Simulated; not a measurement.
# Ta2C: further runs on the relaxed cell

The task here is to estimate one member of a computed series from the others.

Program: an electronic-structure code. Level of theory: DFT PBE, scalar-relativistic, plane waves, PAW. These are calculated values, not measurements.

1 further run of the same task is left out (set aside as unsound or not needed).

## The structure to begin with

Symmetry: P-3m1, No. 164, trigonal system. Conventional cell: a = 3.122 Å, b = 3.122 Å, c = 4.962 Å, α = 90.00°, β = 90.00°, γ = 120.00°. Ta (site symmetry 3m) is surrounded by 3 C at 2.20 Å. C (site symmetry -3m) has 6 Ta at 2.20 Å as nearest neighbours.

As a file:

```
Ta C
1.0
     3.12161    0.00000    0.00000
    -1.56081    2.70339    0.00000
     0.00000    0.00000    4.96161
Ta C
2 1
Direct
  0.33333 0.66667 0.25289
  0.66667 0.33333 0.74711
  0.00000 0.00000 0.00000
```

This cell was relaxed beforehand with the same method: volume 13.96 Å³/atom, gap on the mesh none (metal).

The first run:

input.yaml

```yaml
crystal:
  lattice:
    - [3.1216111411, 0.0, 0.0]
    - [-1.5608055705, 2.7033945489, 0.0]
    - [0.0, 0.0, 4.9616083747]
  atoms:
    - { symbol: Ta, position: [0.3333333333, 0.6666666667, 0.252887541] }
    - { symbol: Ta, position: [0.6666666667, 0.3333333333, 0.747112459] }
    - { symbol: C, position: [0.0, 0.0, 0.0] }
basis:
  ecutwfc: 420
kpoints:
  mp_grid: { grid: [15, 15, 8] }
  band_path:
    path:
      - [[0.0, 0.0, 0.0], [0.5, 0.0, 0.0], [0.33333333, 0.33333333, 0.0], [0.0, 0.0, 0.0], [0.0, 0.0, 0.5], [0.5, 0.0, 0.5], [0.33333333, 0.33333333, 0.5], [0.0, 0.0, 0.5]]
      - [[0.5, 0.0, 0.5], [0.5, 0.0, 0.0]]
      - [[0.33333333, 0.33333333, 0.5], [0.33333333, 0.33333333, 0.0]]
    npoints: 14
hamiltonian:
  xc: pbe
scf:
  occupations: { method: gaussian, width: 0.1 }
  n_extra_bands: 7
output:
  forces: true
  stress: true
  eigenvalues: true
  populations: true
  dos: { projected: true, de: 0.02, nscf_kmesh: { grid: [23, 23, 12] } }
  bader: true
  write_density: true
  write_potential: true
  elf: true
  volumetric_format: npy
```

The run is started by

```
> dft run input.yaml --threads 1 --pin off --max-ram 2560MiB --backend cpu --events-out ev --progress --plain --runs-dir out
```

Among the steps run: Static run: bands, density of states and charges; Relaxing with PBEsol; Relaxing with LDA; The cell under PBE+D3(BJ).

One table of the session follows, with a row left open; its other results are not shown here.

It belongs to the step «One structure, several functionals». 

```
functional  a (Å)  b (Å)  c (Å)  volume (Å³/atom)
       PBE  3.122  3.122  4.962             13.96
    PBEsol  3.095  3.095  4.922             13.61
       LDA  3.076  3.076  4.890             13.36
PBE+D3(BJ)      ?      ?      ?                 ?
```

Q: Estimate the row for PBE+D3(BJ) from the others.

**Answer.** a (Å): 3.097; b (Å): 3.097; c (Å): 4.925; volume (Å³/atom): 13.64. In the column «a (Å)» it lies between PBEsol (3.095) and PBE (3.122).

Wall time of the runs with 3 atoms in the input, where recorded: PBE cell relaxation, 21 s; PBE single point, 35 s; PBEsol cell relaxation, 47 s; PBE+D3(BJ) cell relaxation, 52 s; LDA cell relaxation, 69 s. They ran on one thread of AMD EPYC 9R45 (Zen 5), where recorded. Each time covers all that its run computed. Some hosts were shared, and the program was a development build.
